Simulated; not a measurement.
An input and the part of its output that reports the observables at the nuclei.

The start is a COD entry.

```yaml
crystal:
  lattice:
    - [8.864, 0.0, 0.0]
    - [0.0, 3.747, 0.0]
    - [0.0, 0.0, 14.02]
  atoms:
    - { symbol: Sn, position: [0.1656, 0.25, 0.9482] }
    - { symbol: Sn, position: [0.8344, 0.75, 0.0518] }
    - { symbol: Sn, position: [0.6656, 0.25, 0.5518] }
    - { symbol: Sn, position: [0.3344, 0.75, 0.4482] }
    - { symbol: Sn, position: [0.4852, 0.75, 0.8304] }
    - { symbol: Sn, position: [0.5148, 0.25, 0.1696] }
    - { symbol: Sn, position: [0.9852, 0.75, 0.6696] }
    - { symbol: Sn, position: [0.0148, 0.25, 0.3304] }
    - { symbol: S, position: [0.2861, 0.25, 0.7872] }
    - { symbol: S, position: [0.7139, 0.75, 0.2128] }
    - { symbol: S, position: [0.7861, 0.25, 0.7128] }
    - { symbol: S, position: [0.2139, 0.75, 0.2872] }
    - { symbol: S, position: [0.9789, 0.75, 0.8944] }
    - { symbol: S, position: [0.0211, 0.25, 0.1056] }
    - { symbol: S, position: [0.4789, 0.75, 0.6056] }
    - { symbol: S, position: [0.5211, 0.25, 0.3944] }
    - { symbol: S, position: [0.3394, 0.75, 0.0028] }
    - { symbol: S, position: [0.6606, 0.25, 0.9972] }
    - { symbol: S, position: [0.8394, 0.75, 0.4972] }
    - { symbol: S, position: [0.1606, 0.25, 0.5028] }
kpoints:
  mp_grid: { grid: [4, 9, 3] }
scf:
  occupations: { method: fermi_dirac, width: 0.05 }
hamiltonian:
  xc: pbe
  pseudopotentials: { kind: paw, frozen_core: stored }
output:
  forces: true
  stress: true
  populations: true
  efg: { quadrupole_moments_barn: { Sn: -0.132, S: -0.0694 } }
  write_density: true
  write_potential: true
  elf: true
  volumetric_format: npy
relax:
  f_tol: 0.02
  max_steps: 60
```

The quadrupole moment typed for Sn is that of the 23.9 keV Mössbauer state of ¹¹⁹Sn; the ground state has I = 1/2 and no quadrupole moment.

```sh
dft run input.yaml --threads 1 --pin off --max-ram 3072MiB --backend cpu --events-out ev --progress --plain --runs-dir out
```

The run relaxes the ions first, and the block belongs to the relaxed positions.

Of the output, the block on the nuclei alone is shown; the set-up, the SCF iterations, energies, forces and stress are cut. One atom of each set with nearly equal values is shown.

```
--- PAW observables at the nuclei: V_zz in 10²¹ V/m², potentials from the cell's mean, atoms counted from 1 ---
  atom   1  Sn V_zz =    -2.580186   η = 0.7261   by run symmetry: allowed   C_q = +8.2353 MHz
            electrostatic potential = -8170.073658 V   contact ρ = none
  atom   5  Sn V_zz =   -11.407894   η = 0.7687   by run symmetry: allowed   C_q = +36.4111 MHz
            electrostatic potential = -8170.812217 V   contact ρ = none
  atom   9  S  V_zz =    +5.176277   η = 0.0571   by run symmetry: allowed   C_q = -8.6862 MHz
            electrostatic potential = -1634.818068 V   contact ρ = none
  atom  13  S  V_zz =    -3.696005   η = 0.3069   by run symmetry: allowed   C_q = +6.2022 MHz
            electrostatic potential = -1634.500727 V   contact ρ = none
  atom  17  S  V_zz =    -5.499079   η = 0.9018   by run symmetry: allowed   C_q = +9.2279 MHz
            electrostatic potential = -1634.670500 V   contact ρ = none
```

The relaxation (7 steps) took 8.2 min of wall time (8.1 min of CPU time) and 1.6 GiB at its peak, on 1 thread of Intel Xeon Platinum 8488C (Sapphire Rapids) (x86_64; 16 cores open to the job, memory cap 3.0 GiB, no GPU), a shared host with a load of 0.3 a core.

Without spin–orbit coupling (the program notes it for Sn) the gradients can shift by some per cent, and by up to a factor of two, as the program warns.
